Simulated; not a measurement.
input.yaml

```yaml
crystal:
  lattice:
    - [3.12667168, 0.0, 0.0]
    - [0.0, 3.12667168, 0.0]
    - [0.0, 0.0, 3.12667168]
  atoms:
    - { symbol: Sc, position: [0.5, 0.5, 0.5] }
    - { symbol: Cu, position: [0.0, 0.0, 0.0] }
basis:
  ecutwfc: 420
kpoints:
  mp_grid: { grid: [14, 14, 14] }
hamiltonian:
  xc: pbesol
scf:
  occupations: { method: gaussian, width: 0.1 }
output:
  forces: true
  stress: true
  eigenvalues: true
```

Command:
```bash
dft run input.yaml --threads 1 --pin off --max-ram 1331MiB --backend cpu --events-out ev --progress --plain --runs-dir out
```

The calculation used DFT PBEsol, scalar-relativistic, plane waves, PAW.

Abridged output (iterations and final results):

```
SCF iter   1: F=—  HF=-8700.630761 eV  |F-HF|=—  |Δ(HF+E_count)|=         —  Δρ=1.50e-2  dr2=3.99e-2  ethr=1.77e-3  ⟨swp⟩=3.2  Hψ=8652  notcnv=0
SCF iter   2: F=—  HF=-8700.622655 eV  |F-HF|=—  |Δ(HF+E_count)|=   8.11e-3  Δρ=2.59e-3  dr2=2.53e-3  ethr=1.33e-4  ⟨swp⟩=2.0  Hψ=4429  notcnv=0  defer=12
SCF iter   3: F=—  HF=-8700.621550 eV  |F-HF|=—  |Δ(HF+E_count)|=   1.10e-3  Δρ=6.93e-4  dr2=1.41e-4  ethr=8.43e-6  ⟨swp⟩=2.1  Hψ=3475  notcnv=0  defer=12
SCF iter   4: F=—  HF=-8700.621462 eV  |F-HF|=—  |Δ(HF+E_count)|=   8.82e-5  Δρ=1.65e-4  dr2=3.34e-6  ethr=4.71e-7  ⟨swp⟩=2.1  Hψ=3362  notcnv=0  defer=12
SCF iter   5: F=—  HF=-8700.621462 eV  |F-HF|=—  |Δ(HF+E_count)|=   1.53e-7  Δρ=3.53e-5  dr2=1.78e-7  ethr=1.11e-8  ⟨swp⟩=2.0  Hψ=3251  notcnv=0  defer=12
SCF iter   6: F=-8700.621462 eV  HF=-8700.621462 eV  |F-HF|=2.16e-10  |Δ(HF+E_count)|=   8.50e-8  Δρ=2.39e-6  dr2=5.19e-10  ethr=3.33e-10  ⟨swp⟩=5.2  Hψ=9058  notcnv=0
SCF 1 converged in 6 iterations: F = -8700.621462 eV  dr2 = 5.19e-10
SCF converged after 6 iterations
Free energy (F): -8700.621462 eV
Harris-Foulkes:  -8700.621462 eV  (|F-HF|=2.16e-10)
Internal energy: -8700.615084 eV  (E = F + TS)
E sigma→0 (E₀):  -8700.618273 eV
Entropy (-TS):   -0.006379 eV (-3.189 meV/atom)
Fermi energy:    14.485768 eV
--- Per-component energies (eV) ---
  E_band       = -526.045515
  E_kinetic    = 564.693423
  E_local      = -5374.860150  (includes V_loc(G=0)·N_el)
  E_nonlocal   = 469.223117
  E_hartree    = 2309.142658
  E_xc         = -194.669699
  E_vxc        = -247.006156  (∫ρ·V_xc dr)
  E_paw        = -2553.453576  (= ΣΔE_a)
  E_vpaw       = -556.380501  (= ΣTr[D̂ρ^β])
  E_aug_tail   = 0.000198  (compensation charges beyond the density's cutoff)
  E_ewald      = -3921.026282
  E_core_change = 0.335227  (= ΣΔE_core)
  E_smearing   = -0.006379  (= −TS)
--- Forces (eV/Å), atoms counted from 1 ---
  atom   1  Sc     0.00000000     0.00000000     0.00000000
  atom   2  Cu     0.00000000     0.00000000     0.00000000
--- Stress (GPa, compression-positive) ---
        9.096828       0.000000       0.000000
        0.000000       9.096828       0.000000
        0.000000       0.000000       9.096828
  P = ⅓ Tr σ = 9.0968 GPa (90.968 kbar)
--- Band table (eV; the first three rows and the last of 120) ---
  k-point 0: bands = ["-98.4923", "-55.9971", "-55.9971", "-55.9971", "-34.6785", "-13.2626", "-13.2626", "-13.2626", "6.8731", "10.1464", "10.1464", "11.2143", "11.2143", "11.2143", "15.0481", "15.0481", "18.1338", "18.1338", "18.1338"]
  k-point 1: bands = ["-98.4922", "-55.9974", "-55.9971", "-55.9971", "-34.6766", "-13.2812", "-13.2611", "-13.2611", "6.9662", "10.1692", "10.1763", "11.2079", "11.2079", "11.2203", "15.0335", "15.0484", "17.9541", "17.9541", "18.1277"]
  k-point 2: bands = ["-98.4922", "-55.9980", "-55.9971", "-55.9971", "-34.6714", "-13.3331", "-13.2570", "-13.2570", "7.2408", "10.2344", "10.2595", "11.1902", "11.1902", "11.2370", "14.9911", "15.0118", "17.5343", "17.5343", "18.1104"]
  k-point 119: bands = ["-98.4917", "-56.0008", "-56.0008", "-56.0008", "-34.5707", "-13.5253", "-13.5253", "-13.5253", "10.7012", "10.7012", "10.7012", "11.6412", "11.6412", "12.7031", "12.7031", "12.7031", "18.0992", "18.9829", "18.9829"]
```

Self-consistency was reached.

Timing: the PBEsol single point behind this (2 atoms in its input) needed 10 s on one thread (processor not recorded). The program was a development build.
